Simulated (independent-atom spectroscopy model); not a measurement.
Electron backscattering and penetration of SrClF

Material: SrClF, density 3.984 g/cm³ (from a cell in the Crystallography Open Database). Simulated by single-scattering Monte Carlo in a thick homogeneous target (6000 tracks per energy, so values carry statistical noise): Dirac partial-wave elastic cross sections of free atoms and continuous slowing down by the Joy-Luo formula, without straggling or secondary electrons. Tracks are followed down to 3 % of the beam energy or 100 eV, whichever is larger.

Beam tilt 45° from the normal.

| beam (keV) | backscatter coefficient | mean exit energy / beam energy | depth holding 99 % of tracks (nm) | median deposition depth (nm) | radius holding 90 % of exits (nm) |
| --- | --- | --- | --- | --- | --- |
| 5 | 0.38 | 0.71 | 230 | 63 | 140 |
| 10 | 0.38 | 0.72 | 700 | 200 | 430 |
| 30 | 0.39 | 0.74 | 4400 | 1300 | 2700 |

Run: 1.3 s of CPU time on 1 thread of Intel(R) Xeon(R) Processor @ 2.60GHz (shared host), peak memory 0.87 GiB.
